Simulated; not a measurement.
A plane-wave DFT run (scalar-relativistic PAW potentials unless the input names others): input and command.

```yaml
crystal:
  lattice:
    - [0.0, 1.813001, 1.813001]
    - [1.813001, 0.0, 1.813001]
    - [1.813001, 1.813001, 0.0]
  atoms:
    - { symbol: B, position: [0.0, 0.0, 0.0] }
    - { symbol: "N", position: [0.75, 0.75, 0.75] }
basis:
  ecutwfc: 420
  ecutrho_ratio: 2
kpoints:
  mp_grid: { grid: [12, 12, 12] }
hamiltonian:
  xc: pbesol
scf:
  occupations: { method: gaussian, width: 0.05 }
  max_iter: 75
output:
  forces: true
  eigenvalues: true
  stress: true
```

```bash
dft run input.yaml --threads 1 --pin off --max-ram 2560MiB --backend cpu --events-out ev --progress --plain --runs-dir out
```

Abridged log:
```
Basis set: ecut = 420 eV, 259 PW (Γ), exchange–correlation on 32×32×32 points (8 copies of the dense FFT grid, shifted against one another)
Bands: 8, of which v1, the nominal top of the filled ones, is band 4 counted from 1 (3 counted from 0)
Symmetry: 24 space group operations
k-points: 72 of 1728 (time reversal used)
SCF iter   1: F=—  HF=-533.835657 eV  |F-HF|=—  |Δ(HF+E_count)|=         —  Δρ=8.70e-3  dr2=7.01e-3  ethr=1.77e-3  ⟨swp⟩=4.3  Hψ=3628  notcnv=0
SCF iter   2: F=—  HF=-533.833560 eV  |F-HF|=—  |Δ(HF+E_count)|=   2.10e-3  Δρ=2.50e-3  dr2=5.84e-4  ethr=8.77e-5  ⟨swp⟩=2.3  Hψ=1471  notcnv=0
SCF iter   3: F=—  HF=-533.833387 eV  |F-HF|=—  |Δ(HF+E_count)|=   1.73e-4  Δρ=8.19e-4  dr2=6.01e-5  ethr=7.30e-6  ⟨swp⟩=2.0  Hψ=832  notcnv=0
SCF iter   4: F=—  HF=-533.833368 eV  |F-HF|=—  |Δ(HF+E_count)|=   1.88e-5  Δρ=1.53e-4  dr2=1.62e-6  ethr=7.52e-7  ⟨swp⟩=2.0  Hψ=861  notcnv=0
SCF iter   5: F=-533.833368 eV  HF=-533.833368 eV  |F-HF|=1.33e-9  |Δ(HF+E_count)|=   1.59e-8  Δρ=9.88e-6  dr2=5.01e-9  ethr=2.03e-8  ⟨swp⟩=2.0  Hψ=850  notcnv=0
SCF iter   6: F=-533.833368 eV  HF=-533.833368 eV  |F-HF|=2.14e-11  |Δ(HF+E_count)|=   1.80e-9  Δρ=9.28e-7  dr2=2.37e-11  ethr=6.26e-11  ⟨swp⟩=1.1  Hψ=1841  notcnv=0
SCF 1 converged in 6 iterations: F = -533.833368 eV  dr2 = 2.37e-11
SCF converged after 6 iterations
Free energy (F): -533.833368 eV
Harris-Foulkes:  -533.833368 eV  (|F-HF|=2.14e-11)
Internal energy: -533.833368 eV  (E = F + TS)
E sigma→0 (E₀):  -533.833368 eV
Fermi energy:    13.127736 eV
--- Forces (eV/Å), atoms counted from 1 ---
  atom   1  B      0.00000000     0.00000000     0.00000000
  atom   2  N      0.00000000     0.00000000     0.00000000
--- Stress (GPa, compression-positive) ---
       -6.104983       0.000000       0.000000
        0.000000      -6.104983       0.000000
        0.000000       0.000000      -6.104983
  P = ⅓ Tr σ = -6.1050 GPa (-61.050 kbar)
```

Task: What is wrong with this input?

Result: The fault is a density cutoff too low for products of the waves, which reach up to 4 times the waves' cutoff (basis.ecutrho_ratio: not typed → 2, the first being the value of the sound run). Setting it back cures it. The log, from which this was withheld above, says: «Warning: basis.ecutrho_ratio = 2 (ecutrho = 840 eV) is below the records' recommended 1680 eV» «settings of this run that can trade accuracy for cost: basis.ecutrho_ratio < 4. Do not mix this run's numbers with those of runs without the same settings; the input reference describes each key» The run converged all the same, with an energy at zero smearing 0.48 meV/atom below the reference's, pressure -6.10 GPa, largest force 0.000 eV/Å, gap on the mesh 4.28 eV, so convergence alone doesn't show that an input is right. A reference run from the same start on usual settings converged with pressure -6.31 GPa, largest force 0.000 eV/Å, gap on the mesh 4.28 eV.

Time: 0.52 s on 1 thread of Intel(R) Xeon(R) 6975P-C (Granite Rapids), on a shared host, peak memory 0.3 GiB.